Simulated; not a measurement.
A 5-atom cell of PbSbO2Br (I4mm) from a materials database, relaxed with r2SCAN+rVV10. It is tetragonal, I4mm (No. 107); a = 3.868 Å, c = 12.939 Å in the conventional setting, 19.36 Å³ an atom. Around Sb lie 4 O at 2.15 Å; around Pb lie 4 O at 2.45 Å and 4 Br at 3.26 Å; around Br lie 4 Pb at 3.26 Å; around O lie 2 Sb at 2.15 Å and 2 Pb at 2.45 Å.

The axes x, y and z are those of this cell:
```yaml
crystal:
  lattice:
    - [-1.93382, 1.93382, 6.46966]
    - [1.93382, -1.93382, 6.46966]
    - [1.93382, 1.93382, -6.46966]
  atoms:
    - { symbol: Sb, position: [0.32750, 0.32750, 0.00000] }
    - { symbol: Pb, position: [0.63837, 0.63837, 0.00000] }
    - { symbol: Br, position: [0.00092, 0.00092, 0.00000] }
    - { symbol: O, position: [0.75451, 0.25451, 0.50000] }
    - { symbol: O, position: [0.25451, 0.75451, 0.50000] }
```

Unstrained: With r2SCAN the valence top lies at k = (0.302, -0.307, 0.307) and the conduction bottom at M, 1.826 eV higher; the smallest vertical gap, at Γ, is 2.672 eV. The HSE06 gap is indirect, 2.308 eV (k = (0.302, -0.307, 0.307) to M), below the direct gap of 3.122 eV at Γ. Meshes: r2SCAN 10×10×10, HSE06 6×6×6. Strains are changes of length per length, and xy shears are angles. After each strain the atoms were relaxed again with r2SCAN+rVV10 in this cell and within any symmetry left, so distortions that break it or need a larger cell weren't tested; points keep the names that they have in the unstrained zone. (Simulation; spin polarisation is off.)

**Question.** Apply xy shear, engineering strain (angle) -1.18 %. How far does the gap move, against the unstrained cell?

**Answer.** r2SCAN: the gap goes from 1.826 to 1.824 eV (-0.002 eV); the edges go from (0.302, -0.307, 0.307) → M to (0.307, -0.310, 0.302) → M. HSE06: the gap goes from 2.308 to 2.306 eV (-0.002 eV); the edges go from (0.302, -0.307, 0.307) → M to (0.307, -0.310, 0.302) → M.

**Question.** For epitaxial +0.73 % in the xy plane, how far does the free direction move, and what happens to the gap?

**Answer.** The normal strain at zero normal stress is -0.91 %, 1.24 of the in-plane strain with the sign turned. r2SCAN: the gap goes from 1.826 to 1.754 eV (-0.072 eV); the edges go from (0.302, -0.307, 0.307) → M to (0.302, -0.302, 0.302) → M. HSE06: the gap goes from 2.308 to 2.235 eV (-0.073 eV); the edges go from (0.302, -0.307, 0.307) → M to (0.302, -0.302, 0.302) → M.

**Question.** Apply biaxial -3.98 % in x and y, z held. How far does the gap move, against the unstrained cell?

**Answer.** r2SCAN: the gap goes from 1.826 to 2.026 eV (+0.200 eV); the edges go from (0.302, -0.307, 0.307) → M to (0.307, -0.305, 0.305) → X. HSE06: the gap goes from 2.308 to 2.445 eV (+0.137 eV); the edges go from (0.302, -0.307, 0.307) → M to (0.307, -0.305, 0.305) → X.

Spin-orbit coupling is left out; in compounds of Pb, Bi, Tl or Hg it can lower a gap by up to about 1 eV, split its edges or invert the bands.

Where an edge lies off the special points, it is a point of the mesh or the k point where a search put PBE's edge or least direct gap, reused for the other functionals, whose own edges may lie a little apart.

Coordinates of k points refer to the reciprocal vectors of the primitive cell of the runs.

Wall time of the runs with 5 atoms in the input: r2SCAN single point (4 runs), 16 to 30 s each; HSE06 single point (4 runs), 3.2 to 4.1 min each. They ran on 4 threads of Arm Neoverse V2. Launch command: `dft run input.yaml --threads 4 --pin off --max-ram 4608MiB --backend cpu --events-out ev --progress --plain --runs-dir out`. The times give a sense of scale, and aren't a controlled comparison. The hosts were shared, so the times are rough. The program was a development build.
